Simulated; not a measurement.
# ZrO2: rattled cells, part 3 of 3

This session takes ZrO2 and sets out to compute energies and forces of randomly disturbed cells.

DFT PBE, scalar-relativistic, plane waves, PAW. Earlier steps stand in the parts before.

### 17 rms move = 0.521 Å

The COD entry's cell or inner coordinates are ideal or old and differ from later refinements, so a difference from it is no clean test against experiment.

Input file input.yaml:

```yaml
crystal:
  lattice:
    - [5.0458774727, -0.0038007505, 0.031729441]
    - [0.0038007505, -5.0158753413, -0.0408170624]
    - [-0.031729441, -0.0408170624, -5.0635398348]
  atoms:
    - { symbol: Zr, position: [-0.0033371277, 0.3693916211, 0.4949676234] }
    - { symbol: Zr, position: [0.5203380206, 0.0456868453, 0.6149859949] }
    - { symbol: Zr, position: [0.5220040085, 0.4105479318, 0.0442593143] }
    - { symbol: Zr, position: [0.0650782818, 0.047252579, -0.0569505582] }
    - { symbol: O, position: [0.1306559275, 0.2708584318, 0.2175552493] }
    - { symbol: O, position: [0.8132101025, 0.7506582617, 0.1372310398] }
    - { symbol: O, position: [0.7041109384, 0.2335113976, 0.8345117203] }
    - { symbol: O, position: [0.1878158253, 0.7297598777, 0.7022953503] }
    - { symbol: O, position: [0.7355002118, 0.7682823586, 0.7931368393] }
    - { symbol: O, position: [0.2334952314, 0.3410416407, 0.7080440951] }
    - { symbol: O, position: [0.2370257466, 0.7829241035, 0.267933789] }
    - { symbol: O, position: [0.8541028333, 0.2500849514, 0.2420295424] }
basis:
  ecutwfc: 420
kpoints:
  mp_grid: { grid: [6, 6, 6] }
hamiltonian:
  xc: pbe
scf:
  occupations: { method: gaussian, width: 0.05 }
output:
  forces: true
  stress: true
  eigenvalues: true
```

Started as:

```sh
> dft run input.yaml --threads 2 --pin off --max-ram 5120MiB --backend cpu --events-out ev --progress --plain --runs-dir out
```

Output, shortened:

```text
[...]
SCF converged after 9 iterations
Free energy (F): -21258.438140 eV
[...]
E sigma→0 (E₀):  -21258.436082 eV
Entropy (-TS):   -0.004117 eV (-0.343 meV/atom)
Fermi energy:    14.463755 eV
[...]
--- Forces (eV/Å), atoms counted from 1 ---
  atom   1  Zr   -13.32742180   -23.18895437   -15.08076994
  atom   2  Zr    -6.71044740    11.21618621     9.37653597
  atom   3  Zr    -6.55940194   -13.16688975    -8.44844550
[...]
  atom   5  O     23.84600167    -0.68070185     9.69366371
  atom   6  O     -1.11487500     1.56540574    -2.82229597
  atom   7  O     10.40265708    -0.38488604     3.74489687
  atom   8  O      1.53645209    -5.30718741    -1.68215633
[...]
--- Stress (GPa, compression-positive) ---
      109.337210       4.084727     -21.433926
        4.084727      46.689181      38.601127
      -21.433928      38.601126     129.728839
  P = ⅓ Tr σ = 95.2517 GPa (952.517 kbar)
--- Band table (eV; the first three rows and the last of 112) ---
[...]
```

Wall time 50 s (2 threads of Arm Neoverse V2, shared host); peak memory 0.8 GiB.

### 18 rms move = 0.616 Å

Input file input.yaml:

```yaml
crystal:
  lattice:
    - [5.07, 0.0, 0.0]
    - [0.0, -5.07, 0.0]
    - [0.0, 0.0, -5.07]
  atoms:
    - { symbol: Zr, position: [-0.0131411236, 0.6346239077, 0.5085334485] }
    - { symbol: Zr, position: [0.5762344259, 0.0023364963, 0.5260523475] }
    - { symbol: Zr, position: [0.4378779701, 0.5147464991, -0.0539307213] }
    - { symbol: Zr, position: [-0.0524673194, -0.1328020951, 0.091790475] }
    - { symbol: O, position: [0.1835287226, 0.2507661861, 0.2016477621] }
    - { symbol: O, position: [0.7357091206, 0.7952934524, 0.3580740115] }
    - { symbol: O, position: [0.8553731144, 0.1859643872, 0.7153615951] }
    - { symbol: O, position: [0.1786100158, 0.8025687925, 0.8148765782] }
    - { symbol: O, position: [0.6314347919, 0.755246492, 0.6573501657] }
    - { symbol: O, position: [0.3121775198, 0.3076395948, 0.7615229197] }
    - { symbol: O, position: [0.3545205573, 0.7219673421, 0.2867824591] }
    - { symbol: O, position: [0.8001422047, 0.1616489449, 0.1319389589] }
basis:
  ecutwfc: 420
kpoints:
  mp_grid: { grid: [6, 6, 6] }
hamiltonian:
  xc: pbe
scf:
  occupations: { method: gaussian, width: 0.05 }
output:
  forces: true
  stress: true
  eigenvalues: true
```

Started as:

```sh
> dft run input.yaml --threads 2 --pin off --max-ram 5120MiB --backend cpu --events-out ev --progress --plain --runs-dir out
```

Output, shortened:

```text
[...]
SCF converged after 13 iterations
Free energy (F): -21258.565647 eV
[...]
E sigma→0 (E₀):  -21258.565643 eV
Entropy (-TS):   -0.000009 eV (-0.001 meV/atom)
Fermi energy:    13.611955 eV
[...]
--- Forces (eV/Å), atoms counted from 1 ---
  atom   1  Zr    11.94688321    14.10057868    -8.06312554
  atom   2  Zr   -21.55509416   -46.19619320     5.04191386
  atom   3  Zr     7.80846202    -5.75509296   -10.73213656
[...]
  atom   5  O      2.63155425    -0.80997292    -1.74535048
  atom   6  O      5.57215044    12.44685614    20.08682130
  atom   7  O      0.39118614    -2.64130634     2.30075523
  atom   8  O      2.54712871     1.52011952     4.83668121
[...]
--- Stress (GPa, compression-positive) ---
       84.381924      24.966726      13.532124
       24.966730     104.035650      -7.511458
       13.532126      -7.511457     132.629053
  P = ⅓ Tr σ = 107.0155 GPa (1070.155 kbar)
--- Band table (eV; the first three rows and the last of 112) ---
[...]
```

Run time: 63 s. Hardware: 2 threads of Arm Neoverse V2, shared host; peak memory 0.81 GiB.

### 19 A run with other settings

Changes to input.yaml since step 18:

```diff
@@ -19,3 +19,3 @@
 basis:
-  ecutwfc: 420
+  ecutwfc: "20 eV"
 kpoints:
@@ -26,5 +26,6 @@
   occupations: { method: gaussian, width: 0.05 }
+  max_iter: 80
 output:
   forces: true
+  eigenvalues: true
   stress: true
-  eigenvalues: true
```

Started as:

```sh
> dft run input.yaml --threads 2 --pin off --max-ram 5120MiB --backend cpu --events-out ev --progress --plain --runs-dir out
```

Output:

```text
Error: inconsistent input (basis.ecutwfc, kpoints): the smallest per-k basis holds n_pw = 20 plane waves (k-point 19, counted from 0 among those solved) but the deck needs at least 49 band(s) per channel, and no run solves more bands than the smallest per-k basis has plane waves; raise basis.ecutwfc until the smallest per-k basis, which caps the automatic band count, holds at least 49 plane waves
```

Wall time 0.05 s (2 threads of Arm Neoverse V2, shared host); peak memory 0.075 GiB.

### 20 What went wrong

Nothing was computed: the input was turned down at the start. It says: «inconsistent input (basis.ecutwfc, kpoints): the smallest per-k basis holds n_pw = 20 plane waves (k-point 19, counted from 0 among those solved) but the deck needs at least 49 band(s) per channel ...»

The suspect setting: basis.ecutwfc is 20 eV. With so few plane waves the basis is incomplete by a wide margin. At this value the smallest basis holds 20 plane waves, fewer than the 49 bands to be solved.

What to do: set basis.ecutwfc to 420.

### 21 All points together

Collected from the runs (energy zero: the undisturbed cell):

```
rms move (Å)  ΔE (meV/atom)  largest force (eV/Å)  shortest distance (Å)  pressure (GPa)  gap on the mesh (eV)
       0.000            0.0                  0.00                   2.19             6.8                  3.39
       0.108          153.8                  5.20                   1.93            18.9                  2.66
       0.109          102.1                  3.11                   2.03            13.2                  3.17
       0.153          489.1                  5.00                   2.00           -16.1                  0.86
       0.225          418.7                 10.38                   1.74            25.5                  1.98
       0.302         1131.7                 24.01                   1.62            29.3                  0.32
       0.309          977.9                 25.17                   1.55            42.6                  1.63
       0.521         3064.1                 30.70                   1.41            95.3                  0.00
       0.616         3053.5                 51.23                   1.45           107.0                  0.20
```

Where the gap reads zero, the mesh chosen for the insulator is on the coarse side.

### 22 Results

This closing draws on all 3 parts.

| quantity | value |
| --- | --- |
| costliest cell | 3064.1 meV/atom at an rms move of 0.521 Å |
| step 5, run with dispersion d3bjatm (against step 4) | -230.9 meV/atom; the pressure goes from 29.3 to 26.3 GPa |
| step 7, run with total_charge 1 (against step 6) | converged, 14 SCF cycles; not a sound result |
| step 11, run with xc revpbe, scf.algorithm direct_min, total_charge -1 (against step 10) | converged, 8 SCF cycles; not a sound result |
| step 14, run with mp_grid.grid [4, 4, 4], occupations.method tetrahedron, n_extra_bands 4, width left out (against step 13) | +0.1 meV/atom |
| step 16, run with mp_grid.grid [8, 8, 8], xc pbesol, ecutwfc left out (against step 15) | converged; the pressure goes from 13.2 to 5.4 GPa; the gap on the mesh goes from 3.17 to 3.10 eV |
| step 19, run with ecutwfc 20 eV (against step 18) | refused |

In words: The cost runs from 102.1 to 3064.1 meV/atom. Energy over the square of the rms move lies between 8.0 and 21.0 eV/Å² per atom; a harmonic solid under isotropic random moves would keep it roughly constant, while strain and close contacts change it. The gap on the mesh, 3.39 eV at the start, reads zero at rms move = 0.521. Where forces pass 15 eV/Å atoms stand far too close, the PAW spheres overlap strongly and those numbers are rough.
